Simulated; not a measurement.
**ThB6: single run**

Run with:

```bash
dft run input.yaml --threads 1 --pin off --max-ram 2560MiB --backend cpu --events-out ev --progress --plain --runs-dir out
```

Input:

```yaml
crystal:
  lattice:
    - [4.142999, 0.0, 0.0]
    - [0.0, 4.142999, 0.0]
    - [0.0, 0.0, 4.142999]
  atoms:
    - { symbol: Th, position: [0.5, 0.5, 0.5] }
    - { symbol: B, position: [0.293, 0.0, 0.0] }
    - { symbol: B, position: [0.0, 0.293, 0.0] }
    - { symbol: B, position: [0.707, 0.0, 0.0] }
    - { symbol: B, position: [0.0, 0.707, 0.0] }
    - { symbol: B, position: [0.0, 0.0, 0.293] }
    - { symbol: B, position: [0.0, 0.0, 0.707] }
  symmetry: { tolerance: 0.0003 }
kpoints:
  mp_grid: { grid: [4, 4, 4], shift: [0, 0, 0] }
magnetization:
  spin_polarized: false
scf:
  occupations: { method: fermi_dirac, width: 0.001 }
hamiltonian:
  pseudopotentials: { kind: paw }
  xc: pbe
basis:
  ecutwfc: "51.4 Ry"
output:
  forces: true
  stress: true
  eigenvalues: true
```

Origin of the cell: a database entry, scaled a little.

Output (shortened):

```
SCF iter   1: F=—  HF=-14172.309766 eV  Δρ=2.68e-3  dr2=2.74e-3
SCF iter   2: F=—  HF=-14172.309950 eV  Δρ=1.41e-3  dr2=7.91e-4  defer=14
SCF iter   3: F=—  HF=-14172.310240 eV  Δρ=2.31e-4  dr2=3.45e-5  defer=4
SCF iter   4: F=—  HF=-14172.310232 eV  Δρ=5.60e-5  dr2=2.17e-6  defer=4
SCF iter   5: F=—  HF=-14172.310233 eV  Δρ=1.43e-5  dr2=1.36e-7  defer=4
SCF iter   6: F=-14172.310233 eV  HF=-14172.310233 eV  Δρ=3.57e-6  dr2=7.45e-9
SCF 1 converged in 6 iterations: F = -14172.310233 eV  dr2 = 7.45e-9
SCF converged after 6 iterations
Free energy (F): -14172.310233 eV
Harris-Foulkes:  -14172.310233 eV  (|F-HF|=1.02e-10)
Internal energy: -14172.310113 eV  (E = F + TS)
E sigma→0 (E₀):  -14172.310173 eV
Entropy (-TS):   -0.000119 eV (-0.017 meV/atom)
Fermi energy:    14.199764 eV
--- Per-component energies (eV) ---
  E_band       = 76.123742
  E_kinetic    = 530.887255
  E_local      = -430.693339  (includes V_loc(G=0)·N_el)
  E_nonlocal   = 230.065566
  E_hartree    = 110.812390
  E_xc         = -584.460600
  E_vxc        = -410.180670  (∫ρ·V_xc dr)
  E_paw        = -12522.933532  (= ΣΔE_a)
  E_vpaw       = -65.579869  (= ΣTr[D̂ρ^β])
  E_aug_tail   = -0.000004  (compensation charges beyond the density's cutoff)
  E_ewald      = -1505.987850
  E_smearing   = -0.000119  (= −TS)
  Σ components = -14172.310233   (vs F -14172.310233, Δ=0.00e0)
--- Forces (eV/Å), atoms counted from 1 ---
  atom   1  Th     0.000000    -0.000000     0.000000
  atom   2  B      2.466375    -0.000000     0.000000
  atom   3  B      0.000000     2.466375     0.000000
  atom   4  B     -2.466375     0.000000     0.000000
  atom   5  B     -0.000000    -2.466375     0.000000
  atom   6  B     -0.000000     0.000000     2.466375
  atom   7  B     -0.000000     0.000000    -2.466375
  max |Σ_I F_I| component: 1.33e-15 eV/Å
--- Stress (GPa, compression-positive) ---
       -2.013916      -0.000000       0.000000
        0.000000      -2.013916       0.000000
        0.000000       0.000000      -2.013916
  P = ⅓ Tr σ = -2.0139 GPa (-20.139 kbar)
```

Caveats: no spin-orbit coupling, though heavy elements are present; the k mesh is coarse if the cell is a metal.

It ran for 1.7 s on 1 thread of Arm Neoverse V2, with other jobs on the host, peak memory 0.36 GiB, from the program's own first density.
